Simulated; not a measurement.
**Sn2S3 — ³³S NMR of the central transition**

Cell: an entry of the Crystallography Open Database (COD), ions relaxed with PBE at fixed cell.

Space group Pnma (No. 62); a = 8.8640, b = 3.7470, c = 14.0200 Å.

| site | Wyckoff | site symmetry | x | y | z |
| --- | --- | --- | --- | --- | --- |
| Sn1 | 4c | .m. | 0.1663 | 0.2500 | 0.9478 |
| Sn5 | 4c | .m. | 0.4902 | 0.7500 | 0.8303 |
| S9 | 4c | .m. | 0.2891 | 0.2500 | 0.7857 |
| S13 | 4c | .m. | 0.9806 | 0.7500 | 0.8919 |
| S17 | 4c | .m. | 0.3426 | 0.7500 | 0.0059 |

One atom of each set is listed.

Method: Kohn–Sham DFT, PBE, plane waves and PAW (field gradients read without the response of the frozen cores, which leaves them typically 4 to 6 % off), scalar-relativistic, 420 eV cutoff, Γ-centred 4×9×3 k-points, Fermi–Dirac smearing 0.05 eV.

³³S has I = 3/2 and Q = -69.40 mb (Pyykkö 2018); at 35.2 T its Larmor frequency is ν₀ = 115.2 MHz. Only the quadrupole interaction is simulated: positions count from each site's isotropic chemical shift, and shift anisotropy, dipolar and J coupling are left out.

Q: Simulate the second-order pattern (static powder, Gaussian broadening 4 kHz) of site S17 (3 Sn at 2.57–2.79 Å; also 2 Sn at 3.31 Å).

A: The calculation gives C_Q = 9.23 MHz and η = 0.90, so ν_Q = 4.61 MHz and the centre of gravity lies at -204 ppm (-23.5 kHz).

(offset (kHz), height): (-128.1, 0), (-121.7, 1), (-115.3, 19), (-108.9, 26), (-102.6, 27), (-96.2, 28), (-89.8, 29), (-83.4, 30), (-77.1, 31), (-70.7, 33), (-64.3, 34), (-58.0, 36), (-51.6, 38), (-45.2, 41), (-38.8, 44), (-32.5, 48), (-26.1, 52), (-19.7, 59), (-13.3, 70), (-7.0, 93), (-0.6, 91), (5.8, 100), (12.1, 72), (18.5, 39), (24.9, 30), (31.3, 28), (37.6, 26), (44.0, 24), (50.4, 23), (56.8, 17), (63.1, 1), (69.5, 0)

Without spin–orbit coupling (the program notes it for Sn) the gradients can shift by some per cent, and by up to a factor of two, as the program warns.

The relaxation (7 steps) took 8.2 min of wall time (8.1 min of CPU time) and 1.6 GiB at its peak, on 1 thread of Intel Xeon Platinum 8488C (Sapphire Rapids) (x86_64; 16 cores open to the job, memory cap 3.0 GiB, no GPU), a shared host with a load of 0.3 a core.
